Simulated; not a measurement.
Crystal: FeSb2.

```
Sb Fe
1.0
     5.82300    0.00000    0.00000
     0.00000    6.52300    0.00000
     0.00000    0.00000    3.19400
Sb Fe
4 2
Direct
  0.31180 0.14370 0.50000
  0.68820 0.85630 0.50000
  0.81180 0.35630 0.00000
  0.18820 0.64370 0.00000
  0.50000 0.50000 0.50000
  0.00000 0.00000 0.00000
```

A run of the program on this cell left the log below. Logs are shortened: lines on timing, memory, paths and dates and some standing lists are left out, and cuts for length are marked.

```text
Warning: RAYON_NUM_THREADS=2 ignored (pool sized by the plan → 2); use --threads N
scf.n_extra_bands = 15 over 46 filled bands (N_el = 92.0): the run solves 61 bands
Engine: dft, aarch64-unknown-linux-gnu
Pseudopotentials: kind: paw
Pseudopotential: Sb, paw, valence charge 15, recommended cutoff 420 eV (normal), Sb.paw
Pseudopotential: Fe, paw, valence charge 16, recommended cutoff 420 eV (normal), Fe.paw
Functional definition: PBEsol
  exchange = pbesol_x
  correlation = pbesol_c
Crystal: 6 atoms, lattice volume = 121.319 Å³
Basis set: ecut = 420 eV, 2381 PW (Γ), exchange–correlation on 80×90×48 points (8 copies of the dense FFT grid, shifted against one another)
Bands: 61, of which v1, the nominal top of the filled ones, is band 46 counted from 1 (45 counted from 0)
Symmetry: 8 space group operations
Space group: Pnnm (ITA 58), of the structure as read, at distance tolerance 5.0e-5 Å
[... 71 lines left out ...]
  E_aug_tail   = 0.001619  (compensation charges beyond the density's cutoff)
  E_ewald      = -10418.189181
  E_core_change = 1.685831  (= ΣΔE_core)
  E_smearing   = -0.020050  (= −TS)
  E_closure    = -0.000000  (closes the sum)
  Σ components = -34530.500091   (vs F -34530.500091, Δ=0.00e0)
--- Forces (eV/Å), atoms counted from 1 ---
  atom   1  Sb    -0.26496214     0.17078190     0.00000000
  atom   2  Sb     0.26496214    -0.17078190    -0.00000000
  atom   3  Sb    -0.26496214    -0.17078190     0.00000000
  atom   4  Sb     0.26496214     0.17078190    -0.00000000
  atom   5  Fe     0.00000000     0.00000000    -0.00000000
  atom   6  Fe     0.00000000     0.00000000     0.00000000
  max |Σ_I F_I| component: 4.22e-29 eV/Å
--- Stress (GPa, compression-positive) ---
       -4.454139       0.000000      -0.000000
        0.000000      -4.568914      -0.000000
       -0.000000      -0.000000      -5.694376
  P = ⅓ Tr σ = -4.9058 GPa (-49.058 kbar)
--- Band table (eV; the first three rows and the last of 90) ---
  k-point 0 ↑: bands = ["-72.6848", "-72.6847", "-39.0916", "-39.0915", "-38.9717", "-38.9716", "-38.6768", "-38.6768", "-15.3900", "-15.3811", "-15.3021", "-15.2994", "-15.2852", "-15.2654", "-15.2355", "-15.2233", "-15.2127", "-15.2046", "-15.2043", "-15.1915", "-15.1902", "-15.1900", "-15.1798", "-15.1725", "-15.1575", "-15.1353", "-15.1265", "-15.1075", "0.8057", "3.4693", "3.8606", "4.2983", "7.5623", "8.6525", "9.7854", "10.4919", "10.5060", "11.3251", "11.9976", "12.2756", "12.2866", "12.3262", "12.8031", "13.0370", "13.0720", "13.1582", "14.4599", "15.4575", "17.2559", "17.5254", "17.8104", "18.2071", "19.1904", "19.2901", "19.6203", "20.4574", "21.3032", "22.6449", "22.6659", "23.1559", "23.4500"]
  k-point 1 ↑: bands = ["-72.6847", "-72.6846", "-39.0941", "-39.0940", "-38.9715", "-38.9714", "-38.6765", "-38.6765", "-15.3758", "-15.3677", "-15.2912", "-15.2834", "-15.2810", "-15.2729", "-15.2398", "-15.2291", "-15.2068", "-15.2029", "-15.1991", "-15.1972", "-15.1953", "-15.1917", "-15.1844", "-15.1799", "-15.1558", "-15.1351", "-15.1247", "-15.1076", "1.0355", "3.6621", "4.0606", "4.4847", "7.8144", "8.8461", "9.8720", "10.6012", "10.6740", "11.4150", "11.7475", "12.2476", "12.2600", "12.3052", "12.7783", "12.8881", "12.9836", "13.1251", "14.0301", "14.5788", "16.3719", "16.8574", "17.6848", "17.8190", "17.9769", "18.0332", "19.4763", "20.3513", "22.0954", "22.4192", "22.7749", "23.0375", "23.2688"]
  k-point 2 ↑: bands = ["-72.6843", "-72.6843", "-39.1003", "-39.1002", "-38.9709", "-38.9709", "-38.6760", "-38.6760", "-15.3447", "-15.3393", "-15.3041", "-15.2905", "-15.2505", "-15.2426", "-15.2385", "-15.2363", "-15.2100", "-15.2088", "-15.2026", "-15.1992", "-15.1978", "-15.1891", "-15.1883", "-15.1831", "-15.1513", "-15.1354", "-15.1207", "-15.1082", "1.7160", "4.1849", "4.6427", "5.0205", "8.5452", "9.3262", "10.0142", "10.3082", "10.7942", "11.0526", "11.6645", "11.8405", "11.8702", "12.1810", "12.6238", "12.7013", "12.7182", "13.0107", "13.3821", "14.4460", "14.5369", "15.2598", "15.4392", "17.2542", "17.7204", "18.2957", "18.4027", "20.0273", "20.5435", "21.0156", "21.6660", "21.8834", "22.6254"]
  k-point 44 ↓: bands = ["-72.6838", "-72.6838", "-39.1089", "-39.1089", "-38.9701", "-38.9701", "-38.6753", "-38.6753", "-15.3210", "-15.3210", "-15.3053", "-15.3053", "-15.2662", "-15.2662", "-15.2308", "-15.2308", "-15.2222", "-15.2222", "-15.1902", "-15.1902", "-15.1725", "-15.1725", "-15.1492", "-15.1492", "-15.1383", "-15.1383", "-15.1170", "-15.1170", "4.4645", "4.4645", "5.8090", "5.8090", "8.0195", "8.0195", "8.5732", "8.5732", "11.1828", "11.1828", "11.3946", "11.3946", "12.3492", "12.3492", "12.5485", "12.5485", "13.3322", "13.3322", "13.5457", "13.5457", "15.4444", "15.4444", "15.9459", "15.9459", "16.9088", "16.9088", "18.2247", "18.2247", "18.9457", "18.9457", "20.2366", "20.2366", "20.3804"]
```

Task: What input gives this log?

Result: Band structure with PBEsol, collinear spin, ferromagnetic start. The files as run (others can give the same):

input.yaml
```yaml
crystal:
  lattice:
    - [5.823, 0.0, 0.0]
    - [0.0, 6.523, 0.0]
    - [0.0, 0.0, 3.194]
  atoms:
    - { symbol: Sb, position: [0.3118, 0.1437, 0.5] }
    - { symbol: Sb, position: [0.6882, 0.8563, 0.5] }
    - { symbol: Sb, position: [0.8118, 0.3563, 0.0] }
    - { symbol: Sb, position: [0.1882, 0.6437, 0.0] }
    - { symbol: Fe, position: [0.5, 0.5, 0.5], spin: 3.0 }
    - { symbol: Fe, position: [0.0, 0.0, 0.0], spin: 3.0 }
hamiltonian:
  xc: pbesol
  pseudopotentials: { kind: paw }
magnetization:
  spin_polarized: true
kpoints:
  mp_grid: { grid: [5, 4, 8] }
  band_path:
    path:
      - [[0.0, 0.0, 0.0], [0.0, 0.0, 0.5], [0.5, 0.0, 0.5], [0.5, 0.0, 0.0], [0.0, 0.0, 0.0], [0.0, 0.5, 0.0], [0.0, 0.5, 0.5], [0.5, 0.5, 0.5], [0.5, 0.5, 0.0], [0.0, 0.5, 0.0]]
      - [[0.5, 0.0, 0.0], [0.5, 0.5, 0.0]]
      - [[0.0, 0.5, 0.5], [0.0, 0.0, 0.5]]
      - [[0.5, 0.0, 0.5], [0.5, 0.5, 0.5]]
    npoints: 14
scf:
  occupations: { method: fermi_dirac, width: 0.05 }
  n_extra_bands: 15
output:
  forces: true
  stress: true
  eigenvalues: true
  fatbands: true
  write_density: true
  write_potential: true
  elf: true
  volumetric_format: npy
```

Potentials or basis: built-in PAW.
Launch:
```console
$ dft run input.yaml --threads 2 --pin off --max-ram 5632MiB --backend cpu --events-out ev --progress --plain --runs-dir out
```

Caveat: the starting moments collapsed, and a magnetic state may lie lower; spin-orbit coupling is left out, which moves the levels of the heavy elements; the PAW data sets come from PBE, with cores solved anew for the run's functional, which leaves a small shift of forces and pressure; the starting moments weren't kept.
